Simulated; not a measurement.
# InGaP2: how the energy converges with the cutoff

InGaP2, R3m, a = 4.055 Å, c = 19.903 Å. The structure is a Materials Project entry; whether it is the stable form wasn't checked. The program: PBEsol, PAW, cutoff varied, Γ-centred 12×12×12 mesh on 4 atoms, Gaussian smearing 0.02 eV; no spin polarisation. Single points at one geometry, the cutoff alone changed; ΔE is the energy at zero smearing over the run at 850 eV (runs within 0.3 meV/atom of it are left out). The runs up to 380 eV lie under the cutoff recommended for these PAW datasets.

```
cutoff (eV)  ΔE (meV/atom)
        150              ?
        200        4361.60
        250         636.30
        300          69.84
        350           6.93
        380           2.44
        420           1.10
        460           0.57
```

Question: Assume ΔE falls exponentially with the cutoff, fit y = ln ΔE against x, the cutoff in eV, to the other rows, and predict the missing value.

Answer: y = 8.381, 6.456, 4.246, 1.936, 0.892, 0.095, -0.562. Means x = 337.1, y = 3.0634; Σ(Δx)² = 51743, ΣΔxΔy = -1868; the slope is their ratio. y = 15.23 − 0.03610 x, a factor of ten per 64 eV. At 150 eV this gives ΔE = 18306.29 meV/atom. The run gave 23798.97, a ratio of 0.77. Between neighbouring rows the decay runs from a factor of ten per 50 eV to one per 140 eV, so one exponential is only a rough guide. The fast fall gives way to a slow tail, so a fit to low cutoffs promises convergence too early.

Run times: 12 of the runs behind this (PBEsol single point; inputs of 4 atoms) took 12 to 93 s of wall time each (median 36 s), on one thread of Arm Neoverse V2 or Intel Xeon Platinum 8375C (Ice Lake). Launch command: `dft run input.yaml --threads 1 --pin off --max-ram 2560MiB --backend cpu --events-out ev --progress --plain --runs-dir out`. The hosts were shared, so the times are rough. The program was a development build.
